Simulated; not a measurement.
Runs of the program on AsP. Symmetry: R3m, No. 160, trigonal system. The conventional cell has a = 3.685 Å, b = 3.685 Å, c = 9.979 Å, α = 90.00°, β = 90.00°, γ = 120.00°. As (site symmetry 3m) has 3 P at 2.45 Å as nearest neighbours. P (site symmetry 3m) has 3 As at 2.45 Å as nearest neighbours. The cell comes from a database or a generator and needn't be the stable form of this composition.

```tsv
screening (1/Å)	share of exact exchange	gap on the mesh (eV)	pressure (GPa)	largest force (eV/Å)
0.2	0.5	0.73	-6.1	0.81
0.3	0.25	0.40	(a)	0.48
0.1	0.25	0.60	-3.6	0.54
0.2	0.4	0.60	-5.1	0.69
0.15	0.25	0.51	(b)	0.53
0.2	0.25	0.46	-3.4	0.52
```

Alike in all rows: task single point; level HSE06 form with a typed share of exact exchange; potentials or basis built-in PAW; no spin polarisation; cell as given; k mesh 5 × 5 × 5; cutoff (eV) 420; smearing fermi-dirac 0.05 eV.

**Question.** Estimate the missing entries.

**Answer.** (a) -3.1; (b) -3.5.

Caveats: odd divisions of the mesh miss points on the zone boundary, where band edges often lie, so the gap on the mesh can be too wide; the PAW data sets come from PBE, with cores solved anew for the run's functional, which leaves a small shift of forces and pressure; the thresholds are loose for stress.

A k mesh can miss the band edges, and the runs leave out spin-orbit coupling on As.

Run times: 6 timed runs behind this (inputs of 2 atoms) took 9.2 to 12 s of wall time each (median 10 s), on 2 threads of Intel Xeon 6975P-C (Granite Rapids). Launch command: `dft run input.yaml --threads 2 --pin off --max-ram 5632MiB --backend cpu --events-out ev --progress --plain --runs-dir out`. The hosts were shared, and the program was a development build.
